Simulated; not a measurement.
# InGaP2: an axial (c/a) deformation path

An exercise on one series of results from a longer session: the logs are not shown, and one member is left open.

Program: an electronic-structure code. Level of theory: DFT PBEsol, scalar-relativistic, plane waves, PAW. These are calculated values, not measurements.

## The system as given

Symmetry: R3m, No. 160, trigonal system. Conventional cell: a = 4.055 Å, b = 4.055 Å, c = 19.903 Å, α = 90.00°, β = 90.00°, γ = 120.00°. Around In (site symmetry 3m) lie 4 P at 2.52 to 2.58 Å. Ga (site symmetry 3m) has 4 P at 2.38 to 2.45 Å in its first shell of neighbours. Around P (site symmetry 3m) lie 1 Ga at 2.38 Å and 3 In at 2.52 Å. Around P (site symmetry 3m) lie 3 Ga at 2.45 Å and 1 In at 2.58 Å.

Coordinates:

```cif
data_structure
_symmetry_space_group_name_H-M 'R3m:H'
_symmetry_Int_Tables_number 160
_cell_length_a 4.0547
_cell_length_b 4.0547
_cell_length_c 19.9030
_cell_angle_alpha 90.000
_cell_angle_beta 90.000
_cell_angle_gamma 120.000
_cell_volume 283.38
loop_
_atom_site_label
_atom_site_type_symbol
_atom_site_symmetry_multiplicity
_atom_site_Wyckoff_symbol
_atom_site_fract_x
_atom_site_fract_y
_atom_site_fract_z
_atom_site_occupancy
In1 In 3 a 0.33333 0.66667 0.16642 1
Ga1 Ga 3 a 0.66667 0.33333 0.33311 1
P1 P 3 a 0.66667 0.33333 0.21376 1
P2 P 3 a 0.33333 0.66667 0.03671 1
```

It goes back to an entry of the Materials Project, which need not be the stable form.

The cell is taken as given, not relaxed at this level.

The first run:

At fixed volume and fractional coordinates, lengths along (0.000, 0.000, 1.000) are scaled against those across it; ρ is that ratio over its starting value.

input.yaml reads:

```yaml
crystal:
  lattice:
    - [2.1402298584, 1.2356622848, 5.9531093046]
    - [-2.1402298584, 1.2356622848, 5.9531093046]
    - [0.0, -2.4713245697, 5.9531093046]
  atoms:
    - { symbol: In, position: [0.500247, 0.500247, 0.500247] }
    - { symbol: Ga, position: [0.000219, 0.000219, 0.000219] }
    - { symbol: P, position: [0.119575, 0.119575, 0.119575] }
    - { symbol: P, position: [0.629958, 0.629958, 0.629958] }
basis:
  ecutwfc: 420
kpoints:
  mp_grid: { grid: [12, 12, 12] }
hamiltonian:
  xc: pbesol
scf:
  occupations: { method: gaussian, width: 0.05 }
output:
  forces: true
  stress: true
  eigenvalues: true
```

Command:

```sh
$ dft run input.yaml --threads 1 --pin off --max-ram 2560MiB --backend cpu --events-out ev --progress --plain --runs-dir out
```

Among the steps run: At ρ = 0.850; ρ = 1.200; At ρ = 0.920; Point ρ = 1.100; Point ρ = 0.960; ρ = 1.050; At ρ = 0.800; Point ρ = 1.300.

One of the session's tables, all rows but one given; the rest of the session is left out.

| ρ | ΔE (meV/atom) | pressure (GPa) | gap on the mesh (eV) |
| --- | --- | --- | --- |
| 0.800 | 412.8 | 4.2 | 0.22 |
| 0.850 | ? | ? | ? |
| 0.920 | 50.4 | -1.7 | 0.48 |
| 0.960 | 11.6 | -2.4 | 0.49 |
| 1.000 | 0.0 | -2.6 | 0.48 |
| 1.050 | 15.0 | -2.4 | 0.40 |
| 1.100 | 55.0 | -1.8 | 0.21 |
| 1.200 | 185.6 | 0.4 | 0.00 |
| 1.300 | 351.7 | 3.0 | 0.00 |

Q: Estimate the row for ρ = 0.850 from the others.

Worked estimate for «ΔE (meV/atom)». A straight line through the neighbours (0.800, 412.8) and (0.920, 50.4) gives 412.8 + (50.4 − 412.8) × (0.850 − 0.800) / (0.920 − 0.800) = 261.8; a parabola fitted to 3 rows on both sides gives 217.0.

As computed: ΔE (meV/atom): 206.6; pressure (GPa): 0.9; gap on the mesh (eV): 0.39. In «ΔE (meV/atom)» the line misses by +55.2 and the parabola by +10.4.

Where the gap reads zero, the mesh chosen for the insulator is on the coarse side.

Time and hardware: 8 of the runs behind this (PBEsol single point; inputs of 4 atoms) took 24 to 29 s of wall time each (median 26 s), on one thread of Intel Xeon Platinum 8488C (Sapphire Rapids). The hosts were shared, and the program was a development build.
